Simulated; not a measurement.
**ZrGeSe: properties at the relaxed cell**

The task here is to estimate one member of a computed series from the others.

Computed with an electronic-structure code (DFT PBEsol, scalar-relativistic, plane waves, PAW, unless a step's input says otherwise).

1 further run of the same task is left out (set aside as unsound or not needed).

## The starting structure

It takes space group P4/nmm (No. 129, tetragonal). Conventional cell: a = 3.681 Å, b = 3.681 Å, c = 8.268 Å, α = 90.00°, β = 90.00°, γ = 90.00°. Around Zr (site symmetry 4mm) lie 5 Se at 2.78 to 2.95 Å and 4 Ge at 2.85 Å. Ge (site symmetry -4m2) has 4 Ge at 2.60 Å and 4 Zr at 2.85 Å in its first shell of neighbours. Around Se (site symmetry 4mm) lie 5 Zr at 2.78 to 2.95 Å.

Structure file:

```xyz
6
Lattice="3.6806 0.0000 0.0000 0.0000 3.6806 0.0000 0.0000 0.0000 8.2683" Properties=species:S:1:pos:R:3 pbc="T T T"
Zr    0.0000    1.8403    2.1754
Zr    1.8403    0.0000    6.0929
Ge    0.0000    0.0000    0.0000
Ge    1.8403    1.8403    0.0000
Se    0.0000    1.8403    5.1259
Se    1.8403    0.0000    3.1424
```

It is the result of an earlier relaxation at this level (volume 18.67 Å³/atom; gap on the mesh: none (metal)).

Set-up of the first run:

input.yaml

```yaml
crystal:
  lattice:
    - [3.6805649359, 0.0, 0.0]
    - [0.0, 3.6805649359, 0.0]
    - [0.0, 0.0, 8.2683067375]
  atoms:
    - { symbol: Zr, position: [0.0, 0.5, 0.2630991691] }
    - { symbol: Zr, position: [0.5, 0.0, 0.7369008309] }
    - { symbol: Ge, position: [0.0, 0.0, 0.0] }
    - { symbol: Ge, position: [0.5, 0.5, 0.0] }
    - { symbol: Se, position: [0.0, 0.5, 0.6199509358] }
    - { symbol: Se, position: [0.5, 0.0, 0.3800490642] }
basis:
  ecutwfc: 420
kpoints:
  mp_grid: { grid: [10, 10, 4] }
  band_path:
    path:
      - [[0.0, 0.0, 0.0], [0.0, 0.5, 0.0], [0.5, 0.5, 0.0], [0.0, 0.0, 0.0], [0.0, 0.0, 0.5], [0.0, 0.5, 0.5], [0.5, 0.5, 0.5], [0.0, 0.0, 0.5]]
      - [[0.0, 0.5, 0.0], [0.0, 0.5, 0.5]]
      - [[0.5, 0.5, 0.0], [0.5, 0.5, 0.5]]
    npoints: 14
hamiltonian:
  xc: pbesol
scf:
  occupations: { method: gaussian, width: 0.1 }
  n_extra_bands: 15
output:
  forces: true
  stress: true
  eigenvalues: true
  populations: true
  dos: { projected: true, de: 0.02, nscf_kmesh: { grid: [15, 15, 6] } }
  bader: true
  write_density: true
  write_potential: true
  elf: true
  volumetric_format: npy
```

Command:

```console
dft run input.yaml --threads 1 --pin off --max-ram 2560MiB --backend cpu --events-out ev --progress --plain --runs-dir out
```

Among the steps run: Electronic structure at the relaxed geometry; Point at V/V0 = 0.97; Volume × 1.03; Point at V/V0 = 0.94; Point at V/V0 = 1.06.

One of the session's tables, all rows but one given; the rest of the session is left out.

It belongs to the step «Energy against volume». 

| volume (Å³/atom) | energy above the lowest point (meV/atom) | pressure (GPa) |
| --- | --- | --- |
| 17.548 | 27.5 | 8.35 |
| 18.108 | ? | ? |
| 18.668 | 0.0 | 0.00 |
| 19.228 | 5.8 | -3.22 |
| 19.788 | 21.7 | -5.85 |

Q: Estimate the row for volume (Å³/atom) = 18.108 from the others.

Worked estimate for «energy above the lowest point (meV/atom)». A straight line through the neighbours (17.548, 27.5) and (18.668, 0.0) gives 27.5 + (0.0 − 27.5) × (18.108 − 17.548) / (18.668 − 17.548) = 13.7; a parabola fitted to 3 rows on both sides gives 7.2.

The run gave: energy above the lowest point (meV/atom): 6.5; pressure (GPa): 3.83. In «energy above the lowest point (meV/atom)» the line misses by +7.2 and the parabola by +0.7.

Wall-clock times with 6 atoms in the input, where recorded: PBEsol fixed-volume relaxation (4 runs), 1.7 to 2.3 min each on one thread of Arm Neoverse V1; PBEsol single point, 2.3 min on one thread of Arm Neoverse V1; PBEsol cell relaxation, 2.8 min on one thread of Arm Neoverse V2. Each time covers all that its run computed. The hosts were shared, so the times are rough. The program was a development build.
